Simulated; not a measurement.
# Relaxation: K$_{2}$OsCl$_{4}$O$_{2}$

The input file (plane waves):

```yaml
crystal:
  lattice:
    - [-3.475066, 3.475066, 4.350419]
    - [3.475066, -3.475066, 4.350419]
    - [3.475066, 3.475066, -4.350419]
  atoms:
    - { symbol: K, position: [0.75, 0.25, 0.5] }
    - { symbol: K, position: [0.25, 0.75, 0.5] }
    - { symbol: Os, position: [0.0, 0.0, 0.0] }
    - { symbol: O, position: [0.1999, 0.1999, 0.0] }
    - { symbol: O, position: [0.8001, 0.8001, 0.0] }
    - { symbol: Cl, position: [0.2406, 0.2406, 0.4812] }
    - { symbol: Cl, position: [0.2406, 0.7594, 0.0] }
    - { symbol: Cl, position: [0.7594, 0.7594, 0.5188] }
    - { symbol: Cl, position: [0.7594, 0.2406, 0.0] }
  symmetry: { tolerance: 0.0003 }
kpoints:
  mp_grid: { grid: [6, 6, 6], shift: [0, 0, 0] }
magnetization:
  spin_polarized: false
scf:
  occupations: { method: fermi_dirac }
  lower_state_search: "off"
hamiltonian:
  pseudopotentials: { kind: paw }
  xc: pbe
basis:
  ecutwfc: 420
  fft_grid_basis: typed
relax:
  max_steps: 60
  cell: { p_target: 0.0 }
output:
  forces: true
  stress: true
  eigenvalues: true
  bader: true
  populations: true
  elf: true
  write_potential: true
  volumetric_format: npy
  dos:
    e_range: [-12, 8]
    de: 0.05
    projected: { site_lists: { Cl: [Cl], K: [K], O: [O], Os: [Os] } }
  write_density: true
checkpoint:
  read: saved_state
```

Run with:

```bash
dft run input.yaml --threads 2 --pin off --max-ram 2560MiB --backend cpu --events-out ev --progress --plain --runs-dir out
```

Origin of the cell: a database entry, scaled a little.

The smearing width isn't typed, so it takes its default of 0.1 eV.

The saved state is a converged single point of the same cell.

Steps («new basis» is an SCF on plane waves selected anew at the same cell):

```tsv
step	ΔF (meV/atom)	max force component (eV/Å)	P (GPa)	volume (Å³)	SCF iterations	step was
1	0.0	0.526	2.98	210.14	6	accepted
2	-11.5	0.115	0.14	222.16	7	accepted
3	-11.8	0.017	0.03	227.17	7	accepted
4	-11.8	0.003	0.00	227.47	6	accepted
5	-14.0	0.003	0.13	227.47	7	new basis
6	-13.9	0.002	0.02	229.63	7	accepted
7	-14.1	0.002	0.03	229.63	6	new basis
```

Step 1, with forces in eV/Å:

```xyz
9
Lattice="-3.475 3.475 4.350 3.475 -3.475 4.350 3.475 3.475 -4.350" Properties=species:S:1:pos:R:3:forces:R:3 pbc="T T T" step=1
K     0.000    3.475    2.175    0.000    0.000    0.000
K     3.475    0.000    2.175    0.000    0.000    0.000
Os    0.000    0.000    0.000    0.000    0.000    0.000
O     0.000    0.000    1.739    0.000    0.000    0.526
O     0.000    0.000    6.962    0.000    0.000   -0.526
Cl    1.672    1.672    0.000    0.396    0.396    0.000
Cl    1.803   -1.803    4.350   -0.396    0.396    0.000
Cl    1.803    1.803    4.350   -0.396   -0.396    0.000
Cl   -1.803    1.803    4.350    0.396   -0.396    0.000
```

Step 2, with forces in eV/Å:

```xyz
9
Lattice="-3.554 3.554 4.398 3.554 -3.554 4.398 3.554 3.554 -4.398" Properties=species:S:1:pos:R:3:forces:R:3 pbc="T T T" step=2
K     0.000    3.554    2.199    0.000    0.000    0.000
K     3.554    0.000    2.199    0.000    0.000    0.000
Os    0.000    0.000    0.000    0.000    0.000    0.000
O     0.000    0.000    1.749    0.000    0.000   -0.115
O     0.000    0.000    7.046    0.000    0.000    0.115
Cl    1.709    1.709    0.000   -0.040   -0.040    0.000
Cl    1.845   -1.845    4.398    0.040   -0.040    0.000
Cl    1.845    1.845    4.398    0.040    0.040    0.000
Cl   -1.845    1.845    4.398   -0.040    0.040    0.000
```

Step 3, with forces in eV/Å:

```xyz
9
Lattice="-3.584 3.584 4.421 3.584 -3.584 4.421 3.584 3.584 -4.421" Properties=species:S:1:pos:R:3:forces:R:3 pbc="T T T" step=3
K     0.000    3.584    2.210    0.000    0.000    0.000
K     3.584    0.000    2.210    0.000    0.000    0.000
Os    0.000    0.000    0.000    0.000    0.000    0.000
O     0.000    0.000    1.747    0.000    0.000   -0.017
O     0.000    0.000    7.094    0.000    0.000    0.017
Cl    1.707    1.707    0.000    0.009    0.009    0.000
Cl    1.878   -1.878    4.421   -0.009    0.009    0.000
Cl    1.878    1.878    4.421   -0.009   -0.009    0.000
Cl   -1.878    1.878    4.421    0.009   -0.009    0.000
```

Step 5, with forces in eV/Å:

```xyz
9
Lattice="-3.585 3.585 4.424 3.585 -3.585 4.424 3.585 3.585 -4.424" Properties=species:S:1:pos:R:3:forces:R:3 pbc="T T T" step=5
K     0.000    3.585    2.212    0.000    0.000    0.000
K     3.585    0.000    2.212    0.000    0.000    0.000
Os    0.000    0.000    0.000    0.000    0.000    0.000
O     0.000    0.000    1.746    0.000    0.000   -0.003
O     0.000    0.000    7.101    0.000    0.000    0.003
Cl    1.707    1.707    0.000    0.001    0.001    0.000
Cl    1.878   -1.878    4.424   -0.001    0.001    0.000
Cl    1.878    1.878    4.424   -0.001   -0.001    0.000
Cl   -1.878    1.878    4.424    0.001   -0.001    0.000
```

Step 7, with forces in eV/Å:

```xyz
9
Lattice="-3.597 3.597 4.438 3.597 -3.597 4.438 3.597 3.597 -4.438" Properties=species:S:1:pos:R:3:forces:R:3 pbc="T T T" step=7
K     0.000    3.597    2.219    0.000    0.000    0.000
K     3.597    0.000    2.219    0.000    0.000    0.000
Os    0.000    0.000    0.000    0.000    0.000    0.000
O     0.000    0.000    1.746    0.000    0.000    0.002
O     0.000    0.000    7.129    0.000    0.000   -0.002
Cl    1.708    1.708    0.000    0.000    0.000    0.000
Cl    1.889   -1.889    4.438    0.000    0.000    0.000
Cl    1.889    1.889    4.438    0.000    0.000    0.000
Cl   -1.889    1.889    4.438    0.000    0.000    0.000
```

- Free energy lowered by: 14.1 meV/atom
- Volume change: 9.27 %
- Final pressure: 0.03 GPa
- Relaxation steps listed: 7

Caveats: no spin-orbit coupling, though heavy elements are present; the relaxation held the start's symmetry, so the end may be a saddle point.

It ran for 58 s on 2 threads of Intel(R) Xeon(R) 6975P-C (Granite Rapids), with other jobs on the host, peak memory 0.72 GiB, from a saved density.
